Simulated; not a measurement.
Set up this calculation, as the native input.

- Task: relaxation of cell and atoms
- Functional: PBE
- Potentials or basis: built-in PAW
- Cutoff: 420 eV (not typed: the program's choice for these potentials)
- k mesh: 8 × 8 × 8
- Occupations: fermi-dirac, width 0.05 eV
- Spin: no spin polarisation
- Target pressure: 20 GPa
- Target pressure (GPa): 20

LuSb:

```
Lu Sb
1.0
     0.00000    3.03933    3.03933
     3.03933    0.00000    3.03933
     3.03933    3.03933    0.00000
Lu Sb
1 1
Direct
  0.00000 0.00000 0.00000
  0.50000 0.50000 0.50000
```

The cell is a database's computed one.

The input as run:

input.yaml

```yaml
crystal:
  lattice:
    - [0.0, 3.0393308489, 3.0393308489]
    - [3.0393308489, 0.0, 3.0393308489]
    - [3.0393308489, 3.0393308489, 0.0]
  atoms:
    - { symbol: Lu, position: [0.0, 0.0, 0.0] }
    - { symbol: Sb, position: [0.5, 0.5, 0.5] }
hamiltonian:
  xc: pbe
  pseudopotentials: { kind: paw }
kpoints:
  mp_grid: { grid: [8, 8, 8] }
scf:
  occupations: { method: fermi_dirac, width: 0.05 }
output:
  forces: true
  stress: true
  eigenvalues: true
relax:
  f_tol: 0.01
  max_steps: 40
  cell: { stress_tol: 0.05, p_target: 20.0 }
```

Potentials or basis: built-in PAW.

Command:

```sh
$ dft run input.yaml --threads 2 --pin off --max-ram 5632MiB --backend cpu --events-out ev --progress --plain --runs-dir out
```

It gave:

```json
{
  "Relaxed volume": "22.86 Å³/atom",
  "Relaxed cell": "a = 4.014 Å, b = 4.014 Å, c = 4.014 Å, α = 60.00°, β = 60.00°, γ = 60.00°",
  "Space group after relaxing (to 0.05 Å)": "Fm-3m (No. 225)",
  "Energy change on relaxing (the enthalpy is what falls)": "+284.0 meV/atom",
  "Ionic steps": "6",
  "Pressure after relaxing": "20.0 GPa",
  "Band gap on the k mesh": "none (metal or under the smearing width)"
}
```

Caveat: the volume moved by over 15 %; the plane-wave basis is chosen anew once the cell has moved, so the energies of steps on either side of that aren't comparable.

Wall time 9.4 s on 2 threads of Arm Neoverse V1 (shared host), peak memory 0.37 GiB.
